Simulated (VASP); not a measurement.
ZrH: relaxation of cell and atoms with PBE

The system is ZrH.

```
Zr H
1.0
     3.24279    0.00000    0.00000
     0.00000    3.24279    0.00000
     0.00000    0.00000    4.94800
Zr H
2 2
Direct
  0.00000 0.50000 0.00000
  0.50000 0.00000 0.50000
  0.00000 0.00000 0.75000
  0.00000 0.00000 0.25000
```

```json
{
  "Program": "VASP 6.6.1",
  "Task": "relaxation of cell and atoms",
  "Functional": "PBE",
  "Potentials or basis": "VASP PAW PBE potentials, release 64 (Zr_sv, H)",
  "Cutoff": "520 eV",
  "k mesh": "11 × 11 × 7",
  "Occupations": "gaussian, width 0.1 eV",
  "Spin": "no spin polarisation",
  "Further INCAR settings": "ALGO = Normal; EDIFF = 1e-06; IBRION = 2; EDIFFG = -0.01; NSW = 90; ISIF = 3"
}
```

| Quantity | Value |
| --- | --- |
| Relaxed volume | 13.12 Å³/atom |
| Relaxed cell | a = 3.241 Å, b = 3.241 Å, c = 4.997 Å, α = 90.00°, β = 90.00°, γ = 90.00° |
| Space group after relaxing (to 0.05 Å) | P4_2/mmc (No. 131) |
| Energy gained by relaxing | 0.6 meV/atom |
| Ionic steps | 5 |
| Pressure after relaxing | 0.0 GPa |
| Band gap on the k mesh | none (metal or under the smearing width) |

Step by step:
```csv
step,energy change (eV),largest force (eV/Å),pressure (GPa),volume (Å³)
1,0.0000,0.0000,1.11,52.03
2,-0.0019,0.0000,-0.43,52.71
3,-0.0021,0.0000,-0.10,52.56
4,-0.0023,0.0000,-0.07,52.54
5,-0.0026,0.0000,0.00,52.48
```

Final structure:
```
CELL_PARAMETERS angstrom
3.24094 0.00000 0.00000
0.00000 3.24094 0.00000
0.00000 0.00000 4.99670
ATOMIC_POSITIONS crystal
Zr 0.00000 0.50000 0.00000
Zr 0.50000 0.00000 0.50000
H 0.00000 0.00000 0.75000
H 0.00000 0.00000 0.25000
```

Levels at points of the mesh, in eV from the Fermi level:
| k point | band 10 | band 11 | band 12 | band 13 | band 14 | band 15 | band 16 | band 17 |
| --- | --- | --- | --- | --- | --- | --- | --- | --- |
| (0.00, 0.00, 0.00) | -3.64 | -2.99 | -2.86 | -0.01 | 0.70 | 0.70 | 2.16 | 3.35 |

Wall time 2.6 min on 1 thread of Intel(R) Xeon(R) Platinum 8488C (Sapphire Rapids), on a shared host, peak memory 0.2 GiB.

PBE usually gives volumes a little too large and moduli too small. Zero-point motion and thermal expansion aren't in these numbers.
